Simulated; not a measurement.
**InAs: the effect of functional**

The system is InAs.

```
In As
1.0
     0.00000    2.93374    2.93374
     2.93374    0.00000    2.93374
     2.93374    2.93374    0.00000
In As
1 1
Direct
  0.50000 0.50000 0.50000
  0.00000 0.00000 0.00000
```

Measurements of this composition are mostly on another form, of space group No. 216.

The cell isn't the ideal one: volume scaled by 1.06.

Alike in all runs:

- Program: an electronic-structure code
- Task: single point
- Potentials or basis: all-electron LAPW, scalar-relativistic
- Basis error allowed: 0.001 eV/atom
- k mesh: 8 × 8 × 8
- Occupations: fermi-dirac, width 0.05 eV
- Spin: no spin polarisation

Question: One run gave: pressure -5.4 GPa. Which functional did it use?
A. r2SCAN
B. PBEsol
C. LDA

Answer: A.

```tsv
functional	cutoff	pressure (GPa)
LDA	211 eV (chosen from the basis error)	-7.5
PBEsol	210 eV (chosen from the basis error)	-6.0
r2SCAN	210 eV (chosen from the basis error)	-5.4
```

Wall time of the runs with 2 atoms in the input: PBEsol single point, 9.4 s; LDA single point, 10 s; r2SCAN single point, 13 s. They ran on one thread of AMD EPYC 7R43 (Zen 3). This isn't a like-for-like benchmark. The hosts were shared, so the times are rough. The program was a development build.
